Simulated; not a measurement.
The system is CsBr.

```xyz
2
Lattice="0.0000 3.6610 3.6610 3.6610 0.0000 3.6610 3.6610 3.6610 0.0000" Properties=species:S:1:pos:R:3 pbc="T T T"
Cs    0.0000    0.0000    0.0000
Br    3.6610    3.6610    3.6610
```

The cell comes from a database or a generator and needn't be the stable form of this composition.

| Property | Result |
| --- | --- |
| Program | unnamed code |
| Task | relaxation of cell and atoms |
| Functional | LDA |
| Potentials or basis | all-electron LAPW, scalar-relativistic |
| Basis error allowed | 0.001 eV/atom |
| k mesh | 6 × 6 × 6 |
| Occupations | fermi-dirac, width 0.05 eV |
| Spin | no spin polarisation |

At the start: volume 49.07 Å³/atom.

**Question.** How do energy, volume and symmetry change on relaxing?

**Answer.** Over 6 steps the energy falls by 30.2 meV/atom and the volume is 43.34 Å³/atom (-11.7 %); space group Fm-3m (No. 225, to 0.05 Å).

Step by step:
```tsv
step	energy change (eV)	largest force (eV/Å)	volume (Å³)
1	0.0000	0.0000	98.14
2	-0.0379	0.0000	93.30
3	-0.0575	0.0000	84.51
4	-0.0604	0.0000	87.03
5	-0.0604	0.0000	86.69
6	-0.0604	0.0000	86.69
```

Final structure:
```
Cs Br
1.0
     0.00000    3.51273    3.51273
     3.51273    0.00000    3.51273
     3.51273    3.51273    0.00000
Cs Br
1 1
Direct
  0.00000 0.00000 0.00000
  0.50000 0.50000 0.50000
```

Time and hardware: the LDA cell relaxation behind this (2 atoms in its input) needed 23 s on one thread of Arm Neoverse N1, with a peak memory of 0.25 GiB. Launch command: `dft run input.yaml --threads 1 --pin off --max-ram 3072MiB --backend cpu --events-out ev --progress --plain --runs-dir out`. The host was shared, and the program was a development build.
